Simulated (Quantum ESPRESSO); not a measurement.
Set up this calculation in Quantum ESPRESSO 7.5, as the native input.

```yaml
Task: single point
Functional: PBE
Potentials_or_basis: SSSP 1.3 efficiency PBE
Cutoff: 748 eV
Density_cutoff: 5987 eV
k_mesh: 10 × 10 × 10
Occupations: fermi-dirac, width 0.05 eV
Spin: no spin polarisation
Mixing_beta: 0.5
Most_SCF_iterations: 120
SCF_threshold: 4e-10 Ry
```

NbC (Niobocarbide):

```
Nb C
1.0
     0.00000    2.23455    2.23455
     2.23455    0.00000    2.23455
     2.23455    2.23455    0.00000
Nb C
1 1
Direct
  0.00000 0.00000 0.00000
  0.50000 0.50000 0.50000
```

The input as run:

pw.in

```
&CONTROL
  calculation = 'scf'
  prefix = 'pwscf'
  outdir = './tmp'
  pseudo_dir = './pseudo'
  tprnfor = .true.
  tstress = .true.
  disk_io = 'low'
/
&SYSTEM
  ibrav = 0
  nat = 2
  ntyp = 2
  ecutwfc = 55
  ecutrho = 440
  nbnd = 15
  occupations = 'smearing'
  smearing = 'fd'
  degauss = 0.00367493
/
&ELECTRONS
  conv_thr = 4d-10
  electron_maxstep = 120
  mixing_beta = 0.5
/
ATOMIC_SPECIES
Nb    92.9064 Nb.pbe-spn-kjpaw_psl.0.3.0.UPF
C     12.0110 C.pbe-n-kjpaw_psl.1.0.0.UPF
CELL_PARAMETERS angstrom
   0.0000000000    2.2345500000    2.2345500000
   2.2345500000    0.0000000000    2.2345500000
   2.2345500000    2.2345500000    0.0000000000
ATOMIC_POSITIONS crystal
Nb     0.0000000000    0.0000000000    0.0000000000
C      0.5000000000    0.5000000000    0.5000000000
K_POINTS automatic
10 10 10 0 0 0
```

pp_density.in

```
&INPUTPP
  prefix = 'pwscf'
  outdir = './tmp'
  filplot = 'density.dat'
  plot_num = 0
/
&PLOT
  nfile = 1
  filepp(1) = 'density.dat'
  iflag = 3
  output_format = 6
  fileout = 'density.cube'
/
```

pp_potential.in

```
&INPUTPP
  prefix = 'pwscf'
  outdir = './tmp'
  filplot = 'potential.dat'
  plot_num = 11
/
&PLOT
  nfile = 1
  filepp(1) = 'potential.dat'
  iflag = 3
  output_format = 6
  fileout = 'potential.cube'
/
```

Potentials or basis: SSSP 1.3 efficiency PBE.

The run is started by

```sh
$ OMP_NUM_THREADS=1 pw.x -in pw.in > pw.out
$ OMP_NUM_THREADS=1 pp.x -in pp_density.in > pp_density.out
$ OMP_NUM_THREADS=1 pp.x -in pp_potential.in > pp_potential.out
```

Results of the run:

```
Pressure               : 3.3 GPa
Band gap on the k mesh : none (metal or under the smearing width)
```

It took 30 s on 1 thread of AMD EPYC 7R43 64-Core Processor (Zen 3), on a shared host, peak memory 0.15 GiB.
